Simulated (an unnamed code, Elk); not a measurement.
## LiPd: Kohn–Sham core eigenvalues

```yaml
crystal:
  lattice:
    - [2.76700, 0.00000, 0.00000]
    - [-1.38350, 2.39629, 0.00000]
    - [0.00000, 0.00000, 4.14900]
  atoms:
    - { symbol: Li, position: [0.66667, 0.33333, 0.00000] }
    - { symbol: Pd, position: [0.00000, 0.00000, 0.50000] }
```

Atom numbers follow the list: Li1, Pd2.

Conventional cell: a = 2.767 Å, b = 2.767 Å, c = 4.149 Å, α = 90.00°, β = 90.00°, γ = 120.00°. Li (atom 1) is surrounded by 6 Pd at 2.62 Å and 6 Li at 2.77 Å. Around Pd (atom 2) lie 6 Li at 2.62 Å and 6 Pd at 2.77 Å.

The cell is COD entry 1540314, as deposited and not checked against the literature; nothing was relaxed.

Spin polarisation is left out, and whether a magnetic state lies lower isn't shown here.

Method: DFT, PBE, all-electron APW+lo, Dirac cores, scalar-relativistic bands in Elk 11.2.3 with local patches.

Numerical set-up: a Γ-centred 12×12×7 k mesh, Fermi–Dirac smearing of 0.0816 eV, R·Kmax = 8 on the mean sphere radius, lmax = 10, no spin polarisation; the unnamed code's LAPW agrees with Elk's plain run of this crystal in finding no gap (where the two part, Elk's levels and gaps are left out).

Levels are Kohn–Sham eigenvalues in eV below the Fermi level. Cores are solved by the Dirac equation on point nuclei, without Breit or QED terms; the bands are scalar-relativistic. These are initial-state values: measured binding energies are usually larger (except deep s levels of the heaviest atoms), while splittings and shifts carry over better.

Pd2 (sphere radius 2.41 bohr, 44.64 e inside): 1s 24152.3, 2s 3524.9, 2p1/2 3269.4, 2p3/2 3110.0, 3s 634.82, 3p1/2 534.01, 3p3/2 506.22, 3d3/2 327.79, 3d5/2 322.25

(1) What are the spin–orbit splittings of the core shells of Pd2?

Shifts from these values (positive: deeper below the Fermi level) under changes of the run:

| change | Pd2 1s (eV) | Pd2 3d5/2 (eV) |
| --- | --- | --- |
| volume scaled by 0.98 | +0.04 | +0.05 |
| volume scaled by 1.02 | -0.04 | -0.05 |
| volume scaled by 0.96 | +0.09 | +0.10 |
| functional AM05 | -28.63 | +0.09 |
| volume scaled by 1.04 | -0.08 | -0.10 |
| functional PBEsol | -13.75 | +0.03 |

## Answers

(1) 2p 159.4 eV, 3p 27.8 eV, 3d 5.5 eV.

Wall time of the runs with 2 atoms in the input: unnamed code, 89 s. They ran on one thread of Arm Neoverse N1 or Arm Neoverse V2 (where recorded). Some hosts were shared, and the unnamed code was a development build.
